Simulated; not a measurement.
The system is PIr2.

```
Ir P
1.0
     0.00000    2.76750    2.76750
     2.76750    0.00000    2.76750
     2.76750    2.76750    0.00000
Ir P
2 1
Direct
  0.75000 0.75000 0.75000
  0.25000 0.25000 0.25000
  0.00000 0.00000 0.00000
```

Base run:

* Program: an electronic-structure code
* Functional: PBE
* Potentials or basis: built-in PAW
* Cutoff: 420 eV (not typed: the program's choice for these potentials)
* k mesh: 8 × 8 × 8
* Occupations: gaussian, width 0.011 eV
* Spin: no spin polarisation

Its results: band gap on the k mesh none (metal or under the smearing width); pressure 8.2 GPa.

**Question.** The run is repeated on the same cell with these changes: functional from PBE to LDA; occupations from gaussian, width 0.011 eV to fermi-dirac, width 0.05 eV. What comes out?

**Answer.** Band gap on the k mesh none (metal or under the smearing width); pressure -4.8 GPa.

Caveats: spin-orbit coupling is left out, which moves the levels of the heavy elements (some runs); the PAW data sets come from PBE, with cores solved anew for the run's functional, which leaves a small shift of forces and pressure (some runs).

Wall-clock times with 3 atoms in the input: PBE single point, 0.42 s; LDA band structure, 0.89 s. They ran on 2 threads of AMD EPYC 9R45 (Zen 5). The times give a sense of scale, and aren't a controlled comparison. The hosts were shared, so the times are rough. The program was a development build.
